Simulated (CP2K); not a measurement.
## HfTe2: single point with PBE

HfTe2:

```
Hf Te
1.0
     3.99240    0.00000    0.00000
    -1.99620    3.45752    0.00000
     0.00000    0.00000    7.03236
Hf Te
1 2
Cartesian
  0.0000 0.0000 0.0000
  1.9962 1.1525 5.2933
  0.0000 2.3050 1.7391
```

The cell is a database's computed one.

* Program: CP2K 2026.2
* Task: single point
* Functional: PBE
* Potentials or basis: POTENTIAL_UZH Hf GTH-PBE-q12, Te GTH-PBE-q6; TZV2P-MOLOPT-PBE-GTH basis
* Density cutoff: 6803 eV
* k mesh: 8 × 8 × 4
* Occupations: fermi-dirac, width 0.05 eV
* Spin: no spin polarisation
* SCF solver: diagonalisation with k points
* Quickstep method: GPW
* EPS_DEFAULT: 1.0E-9
* EPS_SCF: 1.0E-6
* MAX_SCF: 100
* SCF_GUESS: ATOMIC
* k points reduced by the point group: yes
* Mesh centred on Gamma: yes
* CHOLESKY: OFF
* EPS_EIGVAL: 1.0E-7
* MIXING METHOD: BROYDEN_MIXING
* MIXING ALPHA: 0.4
* NBUFFER: 8
* NGRIDS: 5
* Basis sets: Hf TZV2P-MOLOPT-PBE-GTH-q12, Te TZV2P-MOLOPT-PBE-GTH-q6
* Potentials: Hf GTH-PBE-q12 of POTENTIAL_UZH, Te GTH-PBE-q6 of POTENTIAL_UZH
* ADDED_MOS: [15]
* REL_CUTOFF (Ry): 60 Ry
* MIXING BETA (1/bohr): 1.5 1/bohr
* CUTOFF of the grids: 500 Ry

The pressure is 0.7 GPa and the largest force is 0.214 eV/Å. The band gap on the k mesh is none (metal or under the smearing width). The mulliken charges are Hf +0.14; Te -0.07 e.

Forces in eV/Å, atoms in the order of the input:
```
Hf   0.000  0.000  0.000
Te   0.000  0.000 -0.214
Te   0.000  0.000  0.214
```

Stress tensor (GPa, compression positive):
```
0.29 0.00 0.00
0.00 0.29 0.00
0.00 0.00 1.43
```

Levels at points of the mesh, in eV from the Fermi level:
```tsv
k point	band 10	band 11	band 12	band 13	band 14	band 15
(0.00, 0.00, 0.00)	-0.29	0.23	0.23	0.87	0.89	0.89
(0.00, 0.00, 0.50)	-2.19	0.11	0.11	0.88	0.88	1.35
(0.00, 0.50, 0.00)	-2.38	-2.23	-1.33	0.12	2.37	2.40
(0.00, 0.50, 0.50)	-2.36	-1.40	-1.11	-0.08	2.37	2.41
```

It took 37 s on 1 thread of Arm Neoverse V2, on a shared host, peak memory 0.43 GiB.

Caveat: Mulliken charges move with the basis; this functional lacks dispersion, which binds the layers, so the pressure and a relaxed spacing across them are unreliable; the basis of atomic orbitals isn't converged, which shifts pressures, moduli and gaps. The run has no spin-orbit coupling, so splittings on Hf, Te are missing.
